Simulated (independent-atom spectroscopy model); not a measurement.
Data sheet for CePt₂ from an independent-atom model

Density 15.066 g/cm³ (from a DFT-relaxed cell); formula mass 530 g/mol; mass fractions Ce 26.4 %, Pt 73.6 %.

**Photon attenuation.** Calculated by the mixture rule from the Elam, Ravel and Sieber tables (narrow beam).

| hν (keV) | μ/ρ (cm²/g) | half-value layer (mm) | photo (%) | coherent (%) | incoherent (%) |
| --- | --- | --- | --- | --- | --- |
| 1.59 | 2456 | 0.000187 | 99.6 | 0.4 | 0.0 |
| 5 | 543.4 | 0.000847 | 98.7 | 1.3 | 0.0 |
| 15 | 134.9 | 0.00341 | 97.9 | 2.1 | 0.0 |
| 21.5 | 53.34 | 0.00863 | 96.4 | 3.4 | 0.1 |
| 40 | 10.54 | 0.0437 | 91.7 | 7.4 | 0.9 |
| 100 | 4.320 | 0.107 | 93.5 | 4.1 | 2.4 |
| 150 | 1.550 | 0.297 | 88.1 | 5.6 | 6.3 |
| 347 | 0.2438 | 1.89 | 60.1 | 7.7 | 32.2 |
| 511 | 0.1333 | 3.45 | 42.0 | 6.7 | 51.2 |
| 661.7 | 0.09766 | 4.71 | 31.5 | 5.6 | 62.9 |

**X-ray optical constants.** Calculated from Henke scattering factors for independent atoms, n = 1 − δ + iβ; rough below about 100 eV and near edges. The attenuation length counts photoabsorption alone, and no critical angle is given where β exceeds 0.3 δ.

```tsv
hν (eV)	δ	β	attenuation length (μm)	critical angle (°)
72.8	7.485e-02	7.556e-02	0.0179	–
91.84	5.235e-02	3.374e-02	0.0318	–
1253.6	1.093e-03	5.064e-04	0.155	–
2984.3	2.390e-04	8.969e-05	0.369	–
6403.8	5.722e-05	9.541e-06	1.61	0.613
6930.3	4.959e-05	7.581e-06	1.88	0.571
8070	3.691e-05	4.430e-06	2.76	0.492
9251.7	2.800e-05	2.716e-06	3.93	0.429
14800	1.112e-05	1.363e-06	4.89	0.270
17479.3	8.149e-06	7.460e-07	7.57	0.231
20700	5.847e-06	4.032e-07	11.8	0.196
```

The total electron density is 3.66 per Å³.

**X-ray fluorescence.** Calculated with the Sherman equation for a thick sample under monochromatic light: primary fluorescence only, ideal detector. Only a fixed set of main lines is modelled (Kα, Kβ; from Sc Lℓ, Lη, Lα, Lβ1-4,6,15, Lγ1-3; from Gd Mα and Mβ, which are rough), and Siegbahn partners within 80 eV are merged at their weighted mean. Lines under 1 keV or 0.3 % are left out.

Conditions: 20.216 keV photons, incidence 90°, take-off 30° from the surface.

```
energy (keV)  assignment  relative intensity  depth (μm)
       2.050    Pt Mα1,2                 2.2        0.23
       2.127       Pt Mβ                 1.1        0.23
       4.838    Ce Lα1,2                 1.8        0.54
       5.263      Ce Lβ1                 1.3        0.65
       5.276      Ce Lβ4                0.30        0.65
       5.363      Ce Lβ3                0.48        0.68
       5.613   Ce Lβ2,15                0.41        0.76
       8.266       Pt Lℓ                 4.1         1.3
       9.362      Pt Lα2                11.1         1.7
       9.443      Pt Lα1               100.0         1.7
       9.975       Pt Lη                 1.9         1.9
      10.840      Pt Lβ6                 1.8         2.3
      10.854      Pt Lβ4                 9.0         2.3
      11.071      Pt Lβ1                89.2         2.4
      11.235      Pt Lβ3                11.4         2.5
      11.248   Pt Lβ2,15                29.5         2.5
      12.942      Pt Lγ1                14.5         2.0
      13.273      Pt Lγ2                 2.1         2.1
      13.361      Pt Lγ3                 2.1         1.7
```

The depth is the 1/e sampling depth of each line in this geometry.
